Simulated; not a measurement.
NbRu: levels along high-symmetry lines

```
Nb Ru
1.0
     3.05347    0.00000    0.00000
     0.00000    3.05347    0.00000
     0.00000    0.00000    3.42502
Nb Ru
1 1
Direct
  0.00000 0.00000 0.00000
  0.50000 0.50000 0.50000
```

Atom numbers follow the list: Nb1, Ru2.

The cell is the one relaxed in the Materials Project (mp-432), not relaxed further here; entries there can be hypothetical.

Spin polarisation is left out, and whether a magnetic state lies lower isn't shown here.

The calculation used an electronic-structure code, DFT, r2SCAN, all-electron LAPW, scalar-relativistic.

Settings: a Γ-centred 13×13×12 k mesh, Fermi–Dirac smearing of 0.03 eV, basis error target 0.25 meV/atom, no spin polarisation.

Points in fractions of the reciprocal vectors of this cell: Γ (0, 0, 0), X (0, 0.5, 0), M (0.5, 0.5, 0), Z (0, 0, 0.5), R (0, 0.5, 0.5), A (0.5, 0.5, 0.5). The path joins them by straight lines in the order Γ–X–M–Γ–Z–R–A–Z–X; legs that retrace an earlier one aren't tabulated. Energies are in eV from the Fermi level.

Question: Is there a gap?

Answer: none: with an odd electron count and no spin polarisation the bands can't all be full, a metal in this set-up (spin order or a larger cell could open a gap).

Question: List the levels between -20 and 3 eV at the symmetry points.

Answer: 
Γ: -7.74, -5.80, -5.57, -2.37 (×2), -1.43, 0.34, 1.75
X: -4.13, -3.84, -3.49, -2.58, -2.01, -1.95, -1.19, -0.90, 0.32, 1.94, 2.08
M: -5.85, -5.67, -4.62 (×2), 0.56, 1.30, 1.88 (×2), 2.78
Z: -4.69, -4.46, -3.81, -2.57, -1.73 (×2), -0.78, 0.18, 0.59 (×2), 2.58
R: -5.71, -5.53, -3.43, -3.38, -0.80, 0.77, 0.84, 0.92, 1.09
A: -3.80, -3.29 (×2), -3.25, -2.60 (×2), -0.21, 0.59

The run behind this (2 atoms in its input) took 2.1 min (wall time) on one thread of Arm Neoverse V1, with a peak memory of 1 GiB. Launch command: `dft run input.yaml --threads 1 --pin off --max-ram 2048MiB --backend cpu --events-out ev --progress --plain --runs-dir out`. The host was shared, and the program was a development build.
